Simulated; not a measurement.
The system is Y2In.

```
CELL_PARAMETERS angstrom
5.37000 0.00000 0.00000
-2.68500 4.65056 0.00000
0.00000 0.00000 6.79000
ATOMIC_POSITIONS crystal
In 0.66667 0.33333 0.75000
In 0.33333 0.66667 0.25000
Y 0.00000 0.00000 0.50000
Y 0.00000 0.00000 0.00000
Y 0.66667 0.33333 0.25000
Y 0.33333 0.66667 0.75000
```

- Program: an electronic-structure code
- Task: single point
- Functional: PBE
- Potentials or basis: built-in PAW
- Cutoff: 420 eV (not typed: the program's choice for these potentials)
- k mesh: 6 × 6 × 4
- Occupations: fermi-dirac, width 0.05 eV
- Spin: no spin polarisation

On this cell: pressure 0.6 GPa; largest force under 0.003 eV/Å; band gap on the k mesh none (metal or under the smearing width).

The same run follows on a disturbed copy (atoms moved at random, drawn with an rms of 0.05 Å):

```
CELL_PARAMETERS angstrom
5.37000 0.00000 0.00000
-2.68500 4.65056 0.00000
0.00000 0.00000 6.79000
ATOMIC_POSITIONS crystal
In 0.66747 0.33393 0.74854
In 0.33245 0.66318 0.24765
Y 0.00067 0.00860 0.50025
Y 0.00717 0.00289 0.00044
Y 0.67771 0.34502 0.25810
Y 0.31255 0.66016 0.74721
```

What does the disturbed cell give?

The energy (extrapolated to zero smearing) moves by +9.3 meV/atom; pressure 0.7 GPa; largest force 0.647 eV/Å; band gap on the k mesh none (metal or under the smearing width).

Forces in eV/Å, atoms in the order of the input:
```
In  -0.372 -0.113  0.111
In   0.079  0.293  0.000
Y    0.012 -0.123  0.022
Y   -0.172 -0.021  0.025
Y   -0.138 -0.297 -0.182
Y    0.591  0.261  0.024
```

Stress tensor (GPa, compression positive):
```
 1.30  0.23 -0.01
 0.23  0.75  0.00
-0.01  0.00  0.12
```

Run times: of two timed runs behind this (PBE single point; inputs of 6 atoms), the shorter took 4.1 s of wall time and the longer 21 s, on 2 threads of Arm Neoverse V1. Launch command: `dft run input.yaml --threads 2 --pin off --max-ram 5120MiB --backend cpu --events-out ev --progress --plain --runs-dir out`. The hosts were shared with other jobs. The program was a development build.
